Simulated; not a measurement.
Crystal: CsTiS2.

```
Cs Ti S
1.0
     1.86508    1.07680    7.96478
    -1.86508    1.07680    7.96478
     0.00000   -2.15360    7.96478
Cs Ti S
1 1 2
Cartesian
  0.0000 0.0000 19.9078
  0.0000 0.0000 0.0592
  0.0000 0.0000 9.3624
  0.0000 0.0000 14.6362
```

The cell comes from a database or a generator and needn't be the stable form of this composition.

Base run:

| Property | Result |
| --- | --- |
| Program | unnamed code |
| Functional | PBE |
| Potentials or basis | built-in PAW |
| Cutoff | 420 eV (not typed: the program's choice for these potentials) |
| k mesh | 8 × 8 × 8 |
| Occupations | fermi-dirac, width 0.05 eV |
| Spin | no spin polarisation |
| Hubbard terms | Ti d U = 8 eV |

Its results: band gap on the k mesh none (metal or under the smearing width); pressure 4.8 GPa; largest force 0.290 eV/Å.

Question: The run is repeated on the same cell with these changes: hubbard terms from Ti d U = 8 eV to Ti d U = 4 eV. What comes out?

Answer: Band gap on the k mesh none (metal or under the smearing width); pressure 1.7 GPa; largest force 0.066 eV/Å.

Caveats: U without spin polarisation on a metal has little footing.

Time and hardware: two timed runs behind this (inputs of 4 atoms) took 21 s of wall time each, on 2 threads of Intel Xeon Platinum 8488C (Sapphire Rapids). Launch command: `dft run input.yaml --threads 2 --pin off --max-ram 5632MiB --backend cpu --events-out ev --progress --plain --runs-dir out`. The hosts were shared, so the times are rough. The program was a development build.
